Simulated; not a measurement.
The system is CsBr.

```
Cs Br
1.0
     4.32562    0.00000    0.00000
     0.00000    4.32562    0.00000
     0.00000    0.00000    4.32562
Cs Br
1 1
Direct
  0.00000 0.00000 0.00000
  0.50000 0.50000 0.50000
```

The cell comes from a database or a generator and needn't be the stable form of this composition.

Base run:

```yaml
Program: an electronic-structure code
Functional: PBEsol
Potentials_or_basis: all-electron LAPW, non-relativistic
Cutoff: 100 eV (chosen from the basis error)
Basis_error_allowed: 0.001 eV/atom
k_mesh: 6 × 6 × 6
Occupations: fermi-dirac, width 0.05 eV
Spin: no spin polarisation
```

Its results: band gap on the k mesh 4.65 eV, direct; pressure -0.6 GPa.

Question: The run is repeated on the same cell with these changes: potentials or basis from all-electron LAPW, non-relativistic to all-electron LAPW, inner shells corrected to Dirac's equation. What comes out?

Answer: Band gap on the k mesh 4.23 eV, indirect (least direct gap 4.24 eV); pressure -0.8 GPa.

Caveats: spin-orbit coupling is left out, which moves the levels of the heavy elements; relativity is left out, which matters for the heavier elements (some runs).

Timing: of two timed runs behind this (PBEsol band structure; inputs of 2 atoms), the shorter took 7.1 s of wall time and the longer 7.2 s, on one thread of Arm Neoverse V1. Launch command: `dft run input.yaml --threads 1 --pin off --max-ram 3072MiB --backend cpu --events-out ev --progress --plain --runs-dir out`. The hosts were shared, and the program was a development build.
